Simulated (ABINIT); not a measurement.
# BaO (Fm-3m) in ABINIT: settings compared

One crystal, BaO, is run at these levels: PBEsol, RPBE, BLYP, AM05; tasks: single point.

All numbers are computed with ABINIT 10.8.3 (patched build); they aren't measurements. Logs are shortened: lines on timing, memory, paths and dates and some standing lists are left out, and cuts for length are marked. The log counts tension as positive stress, the text compression.

## (1) The structure

It takes space group Fm-3m (No. 225, cubic). The conventional cell has a = 5.500 Å, b = 5.500 Å, c = 5.500 Å, α = 90.00°, β = 90.00°, γ = 90.00°. Ba (site symmetry m-3m) is surrounded by 6 O at 2.75 Å. O (site symmetry m-3m) has 6 Ba at 2.75 Å as nearest neighbours.

## (2) Single point, PBEsol

The input, run.abi:

```
pp_dirpath "./"
pseudos "Ba.GGA_PBE-JTH.xml, O.GGA_PBE-JTH.xml"

acell 3.8890872965 3.8890872965 3.8890872965 Angstrom
rprim
     0.0000000000     0.7071067812     0.7071067812
     0.7071067812     0.0000000000     0.7071067812
     0.7071067812     0.7071067812     0.0000000000
ntypat 2
znucl 56 8
natom 2
typat 1 2
xcart
     0.0000000000     0.0000000000     0.0000000000
     2.7500000000     2.7500000000     2.7500000000 Angstrom

ecut 28.0
pawecutdg 50.0
pawxcdev 0

kptopt 1
ngkpt 8 8 8
nshiftk 1
shiftk 0.0 0.0 0.0

ixc -116133

nband 12
occopt 3
tsmear 0.05 eV

nstep 100
tolvrs 1.0e-9

iomode 3
prtwf 0
prtden 0
prteig 0
prtebands 0
```

Potentials or basis: JTH PAW PBE v2.0.

On the command line:

```sh
> abinit run.abi > log 2>&1
```

run.abo:

```text
.Version 10.8.3 of ABINIT
 Symmetries : space group Fm -3 m (#225); Bravais cF (face-center cubic)
================================================================================
 Values of the parameters that define the memory need of the present run
     intxc =       0    ionmov =       0      iscf =      17    lmnmax =      18
     lnmax =       6     mgfft =      36  mpssoang =       3    mqgrid =    3001
     natom =       2  nloc_mem =       2    nspden =       1   nspinor =       1
    nsppol =       1      nsym =      48    n1xccc =       1    ntypat =       2
    occopt =       3   xclevel =       2
       mpw =        2003          nfft =       46656          nkpt =          29
 PAW method is used; the additional fine FFT grid is defined by:
   mgfftf=        48    nfftf =    110592
================================================================================
================================================================================

--------------------------------------------------------------------------------
------------- Echo of variables that govern the present computation ------------
--------------------------------------------------------------------------------
 -outvars: echo values of preprocessed input variables --------
            acell      7.3493098701E+00  7.3493098701E+00  7.3493098701E+00 Bohr
              amu      1.37327000E+02  1.59994000E+01
             ecut      2.80000000E+01 Hartree
              ixc     -116133
         kptrlatt        8    0    0      0    8    0      0    0    8
          kptrlen      5.87944790E+01
            natom           2
            nband          12
            ngfft          36      36      36
          ngfftdg          48      48      48
             nkpt          29
            nstep         100
             nsym          48
           ntypat           2
           occopt           3
        pawecutdg      5.00000000E+01 Hartree
         pawxcdev           0
           prtden           0
        prtebands           0
           prteig           0
            prtwf           0
            rprim      0.0000000000E+00  7.0710678120E-01  7.0710678120E-01
                       7.0710678120E-01  0.0000000000E+00  7.0710678120E-01
                       7.0710678120E-01  7.0710678120E-01  0.0000000000E+00
          spgroup         225
           tolvrs      1.00000000E-09
           tsmear      1.83746611E-03 Hartree
            typat      1  2
           useylm           1
           xangst      0.0000000000E+00  0.0000000000E+00  0.0000000000E+00
                       2.7500000000E+00  2.7500000000E+00  2.7500000000E+00
            xcart      0.0000000000E+00  0.0000000000E+00  0.0000000000E+00
                       5.1967468463E+00  5.1967468463E+00  5.1967468463E+00
             xred      0.0000000000E+00  0.0000000000E+00  0.0000000000E+00
                       5.0000000000E-01  5.0000000000E-01  5.0000000000E-01
            znucl       56.00000    8.00000

================================================================================

 chkinp: Checking input parameters for consistency.

================================================================================
== DATASET  1 ==================================================================

--- !DatasetInfo
iteration_state: {dtset: 1, }
dimensions: {natom: 2, nkpt: 29, mband: 12, nsppol: 1, nspinor: 1, nspden: 1, mpw: 2003, }
cutoff_energies: {ecut:  28.0, pawecutdg:  50.0, }
electrons: {nelect:   1.60000000E+01, charge:   0.00000000E+00, occopt:   3.00000000E+00, tsmear:   1.83746611E-03, }
meta: {optdriver: 0, ionmov: 0, optcell: 0, iscf: 17, paral_kgb: 0, }
...

 Real(R)+Recip(G) space primitive vectors, cartesian coordinates (Bohr,Bohr^-1):
 R(1)=  0.0000000  5.1967468  5.1967468  G(1)= -0.0962140  0.0962140  0.0962140
 R(2)=  5.1967468  0.0000000  5.1967468  G(2)=  0.0962140 -0.0962140  0.0962140
 R(3)=  5.1967468  5.1967468  0.0000000  G(3)=  0.0962140  0.0962140 -0.0962140
 Unit cell volume ucvol=  2.8068854E+02 bohr^3
 Angles (23,13,12)=  6.00000000E+01  6.00000000E+01  6.00000000E+01 degrees

 Coarse grid specifications (used for wave-functions):

 getcut: wavevector=  0.0000  0.0000  0.0000  ngfft=  36  36  36
         ecut(hartree)=     28.000   => boxcut(ratio)=   2.05642

 Fine grid specifications (used for densities):

 getcut: wavevector=  0.0000  0.0000  0.0000  ngfft=  48  48  48
         ecut(hartree)=     50.000   => boxcut(ratio)=   2.05185

--- Pseudopotential description ------------------------------------------------
- pspini: atom type   1  psp file is ./Ba.GGA_PBE-JTH.xml
 Pseudopotential format is: paw10
 basis_size (lnmax)=  6 (lmn_size= 18), orbitals=   0   0   1   1   2   2
 Spheres core radius: rc_sph= 2.31518568
 Shapefunction is SIN type: shapef(r)=[sin(pi*r/rshp)/(pi*r/rshp)]**2
 Radius for shape functions =  1.90897922
 Compensation charge density is not taken into account in XC energy/potential

- pspini: atom type   2  psp file is ./O.GGA_PBE-JTH.xml
 Pseudopotential format is: paw10
 basis_size (lnmax)=  4 (lmn_size=  8), orbitals=   0   0   1   1
 Spheres core radius: rc_sph= 1.41465230
 Shapefunction is SIN type: shapef(r)=[sin(pi*r/rshp)/(pi*r/rshp)]**2
 Radius for shape functions =  1.20231231
 Compensation charge density is not taken into account in XC energy/potential

   1.06045258E+03                                ecore*ucvol(ha*bohr**3)
--------------------------------------------------------------------------------

================================================================================

--- !BeginCycle
iteration_state: {dtset: 1, }
solver: {iscf: 17, nstep: 100, nline: 4, wfoptalg: 10, }
tolerances: {tolvrs: 1.00E-09, }
...

     iter   Etot(hartree)      deltaE(h)  residm     nres2
 ETOT  1  -42.095169530169    -4.210E+01 3.672E-02 3.738E+01
 ETOT  2  -42.092758415105     2.411E-03 2.348E-02 5.687E+01
 ETOT  3  -42.043458430645     4.930E-02 5.088E-02 2.794E+00
 ETOT  4  -42.044131844114    -6.734E-04 1.608E-03 8.174E-01
 ETOT  5  -42.043093658344     1.038E-03 2.287E-04 2.789E-02
 ETOT  6  -42.043154532876    -6.087E-05 5.960E-05 4.225E-03
 ETOT  7  -42.043149200240     5.333E-06 3.309E-05 2.164E-04
 ETOT  8  -42.043149710547    -5.103E-07 1.071E-05 4.472E-05
 ETOT  9  -42.043149662820     4.773E-08 6.805E-06 2.322E-06
 ETOT 10  -42.043149659000     3.820E-09 5.282E-06 3.053E-07
 ETOT 11  -42.043149658931     6.931E-11 3.590E-06 2.453E-07
 ETOT 12  -42.043149658730     2.011E-10 4.992E-06 1.598E-08
 ETOT 13  -42.043149658720     9.678E-12 3.422E-06 1.977E-09
 ETOT 14  -42.043149658718     2.345E-12 4.722E-06 6.443E-11

 At SCF step   14       nres2   =  6.44E-11 < tolvrs=  1.00E-09 =>converged.

 Cartesian components of stress tensor (hartree/bohr^3)
  sigma(1 1)= -2.76820202E-05  sigma(3 2)=  0.00000000E+00
  sigma(2 2)= -2.76820202E-05  sigma(3 1)=  0.00000000E+00
  sigma(3 3)= -2.76820202E-05  sigma(2 1)=  0.00000000E+00

--- !ResultsGS
iteration_state: {dtset: 1, }
comment   : Summary of ground state results
lattice_vectors:
- [  0.0000000,   5.1967468,   5.1967468, ]
- [  5.1967468,   0.0000000,   5.1967468, ]
- [  5.1967468,   5.1967468,   0.0000000, ]
lattice_lengths: [   7.34931,    7.34931,    7.34931, ]
lattice_angles: [ 60.000,  60.000,  60.000, ] # degrees, (23, 13, 12)
lattice_volume:   2.8068854E+02
convergence: {deltae:  2.345E-12, res2:  6.443E-11, residm:  4.722E-06, diffor: null, }
etotal    :  -4.20431497E+01
entropy   :   0.00000000E+00
fermie    :   1.22773023E-01
cartesian_stress_tensor: # hartree/bohr^3
- [ -2.76820202E-05,   0.00000000E+00,   0.00000000E+00, ]
- [  0.00000000E+00,  -2.76820202E-05,   0.00000000E+00, ]
- [  0.00000000E+00,   0.00000000E+00,  -2.76820202E-05, ]
pressure_GPa:   8.1443E-01
xred      :
- [  0.0000E+00,   0.0000E+00,   0.0000E+00, Ba]
- [  5.0000E-01,   5.0000E-01,   5.0000E-01,  O]
cartesian_forces: # hartree/bohr
- [ -0.00000000E+00,  -0.00000000E+00,  -0.00000000E+00, ]
- [ -0.00000000E+00,  -0.00000000E+00,  -0.00000000E+00, ]
force_length_stats: {min:   0.00000000E+00, max:   0.00000000E+00, mean:   0.00000000E+00, }
...

 Integrated electronic density in atomic spheres:
 ------------------------------------------------
 Atom  Sphere_radius  Integrated_density
    1        2.31519          6.53095348
    2        1.41465          4.48470456

================================================================================

 ----iterations are completed or convergence reached----

 Mean square residual over all n,k,spin=   14.829E-09; max=  47.217E-07
 reduced coordinates (array xred) for    2 atoms
       0.000000000000      0.000000000000      0.000000000000
       0.500000000000      0.500000000000      0.500000000000
 rms dE/dt=  0.0000E+00; max dE/dt=  0.0000E+00; dE/dt below (all hartree)
    1       0.000000000000      0.000000000000      0.000000000000
    2       0.000000000000      0.000000000000      0.000000000000

 cartesian coordinates (angstrom) at end:
    1      0.00000000000000     0.00000000000000     0.00000000000000
    2      2.75000000003393     2.75000000003393     2.75000000003393

 cartesian forces (hartree/bohr) at end:
    1     -0.00000000000000    -0.00000000000000    -0.00000000000000
    2     -0.00000000000000    -0.00000000000000    -0.00000000000000
 frms,max,avg= 0.0000000E+00 0.0000000E+00   0.000E+00  0.000E+00  0.000E+00 h/b

 cartesian forces (eV/Angstrom) at end:
    1     -0.00000000000000    -0.00000000000000    -0.00000000000000
    2     -0.00000000000000    -0.00000000000000    -0.00000000000000
 frms,max,avg= 0.0000000E+00 0.0000000E+00   0.000E+00  0.000E+00  0.000E+00 e/A
 length scales=  7.349309870132  7.349309870132  7.349309870132 bohr
              =  3.889087296500  3.889087296500  3.889087296500 angstroms
 Fermi (or HOMO) energy (hartree) =   0.12277   Average Vxc (hartree)=  -0.37932
 Eigenvalues (hartree) for nkpt=  29  k points:
 kpt#   1, nband= 12, wtk=  0.00195, kpt=  0.0000  0.0000  0.0000 (reduced coord)
  -0.86054   -0.46188   -0.28897   -0.28897   -0.28897    0.07339    0.07339    0.07339
   0.21617    0.25912    0.25912    0.25912
      occupation numbers for kpt#   1
   2.00000    2.00000    2.00000    2.00000    2.00000    2.00000    2.00000    2.00000
   0.00000    0.00000    0.00000    0.00000
 prteigrs : prtvol=0 or 1, do not print more k-points.

--- !EnergyTerms
iteration_state     : {dtset: 1, }
comment             : Components of total free energy in Hartree
kinetic             :  1.66981490816568E+01
hartree             :  7.13618790536634E+00
xc                  : -1.25040097978845E+01
Ewald energy        : -3.62875665569846E+01
psp_core            :  3.77804017661215E+00
local_psp           : -2.27015346515228E+01
PAW spherical_terms :  1.83758490252625E+00
internal            : -4.20431489402303E+01
'-kT*entropy'       : -1.73231736293730E-11
total_energy        : -4.20431489402476E+01
total_energy_eV     : -1.14405236481038E+03
...

--- !EnergyTermsDC
iteration_state     : {dtset: 1, }
comment             : '"Double-counting" decomposition of free energy'
band_energy         : -4.17941490783865E+00
Ewald energy        : -3.62875665569846E+01
psp_core            :  3.77804017661215E+00
xc_dc               : -7.53354474137782E+00
PAW spherical_terms :  2.17933637088826E+00
internal            : -4.20431496587006E+01
'-kT*entropy'       : -1.73231736293730E-11
total_energy_dc     : -4.20431496587179E+01
total_energy_dc_eV  : -1.14405238436096E+03
...

--- !EnergyTermsWithPAWCore
iteration_state     : {dtset: 1, }
comment             : 'Components of total free energy, including PAW core contributions'
Total energy        : -8.20758035503568E+03
Total energy DC     : -8.20758035575415E+03
Total energy (eV)   : -2.23339639185802E+05
Total energy DC (eV): -2.23339639205352E+05
...

 Cartesian components of stress tensor (hartree/bohr^3)
  sigma(1 1)= -2.76820202E-05  sigma(3 2)=  0.00000000E+00
  sigma(2 2)= -2.76820202E-05  sigma(3 1)=  0.00000000E+00
  sigma(3 3)= -2.76820202E-05  sigma(2 1)=  0.00000000E+00

-Cartesian components of stress tensor (GPa)         [Pressure=  8.1443E-01 GPa]
- sigma(1 1)= -8.14433152E-01  sigma(3 2)=  0.00000000E+00
- sigma(2 2)= -8.14433152E-01  sigma(3 1)=  0.00000000E+00
- sigma(3 3)= -8.14433152E-01  sigma(2 1)=  0.00000000E+00

== END DATASET(S) ==============================================================
================================================================================

 -outvars: echo values of variables after computation  --------
            acell      7.3493098701E+00  7.3493098701E+00  7.3493098701E+00 Bohr
           etotal     -4.2043149659E+01
            fcart     -0.0000000000E+00 -0.0000000000E+00 -0.0000000000E+00
                      -0.0000000000E+00 -0.0000000000E+00 -0.0000000000E+00
            rprim      0.0000000000E+00  7.0710678120E-01  7.0710678120E-01
                       7.0710678120E-01  0.0000000000E+00  7.0710678120E-01
                       7.0710678120E-01  7.0710678120E-01  0.0000000000E+00
           strten     -2.7682020170E-05 -2.7682020170E-05 -2.7682020170E-05
                       0.0000000000E+00  0.0000000000E+00  0.0000000000E+00
           xangst      0.0000000000E+00  0.0000000000E+00  0.0000000000E+00
                       2.7500000000E+00  2.7500000000E+00  2.7500000000E+00
             xred      0.0000000000E+00  0.0000000000E+00  0.0000000000E+00
                       5.0000000000E-01  5.0000000000E-01  5.0000000000E-01
 Calculation completed.
```

Wall time 43 s (1 thread of Intel Xeon Platinum 8488C (Sapphire Rapids), shared host); peak memory 0.13 GiB.

Results:

```
Free energy                                           : -1144.0524 eV
Pressure                                              : 0.8 GPa
Band gap on the k mesh                                : 1.81 eV, direct
Valence electrons inside the program's atomic spheres : Ba 6.53; O 4.48
```

Caveat: this set's barium file shifts pressures by 1.5 GPa and gaps by 0.1 eV against other sets; the PAW data sets were made with another functional, which shifts forces and pressure a little; spin-orbit coupling is left out, which moves the levels of the heavy elements.

## (3) Single point, RPBE

Edit run.abi of step 2 so:

```diff
@@ -25,3 +25,3 @@
 
-ixc -116133
+ixc 15
```

Potentials or basis: JTH PAW PBE v2.0.

On the command line:

```sh
> abinit run.abi > log 2>&1
```

Run time: 39 s. Hardware: 1 thread of Intel Xeon Platinum 8488C (Sapphire Rapids), shared host; peak memory 0.13 GiB.

The run converged. Its results:

```
Free energy                                           : -1143.1042 eV
Pressure                                              : 6.8 GPa
Band gap on the k mesh                                : 2.04 eV, direct
Valence electrons inside the program's atomic spheres : Ba 6.55; O 4.52
```

Levels at points of the mesh, in eV from the valence-band top:
```tsv
k point	band 6	band 7	band 8	band 9	band 10	band 11
(0.00, 0.00, 0.00)	-0.40	-0.40	-0.40	3.83	4.73	4.73
(0.50, 0.00, 0.00)	-2.02	-1.55	-1.55	5.05	7.25	7.25
(0.50, 0.50, 0.00)	-0.19	-0.19	0.00	2.04	6.10	8.95
```

Caveat: this set's barium file shifts pressures by 1.5 GPa and gaps by 0.1 eV against other sets; the PAW data sets were made with another functional, which shifts forces and pressure a little; spin-orbit coupling is left out, which moves the levels of the heavy elements.

(Part 1 of 2 ends here.)
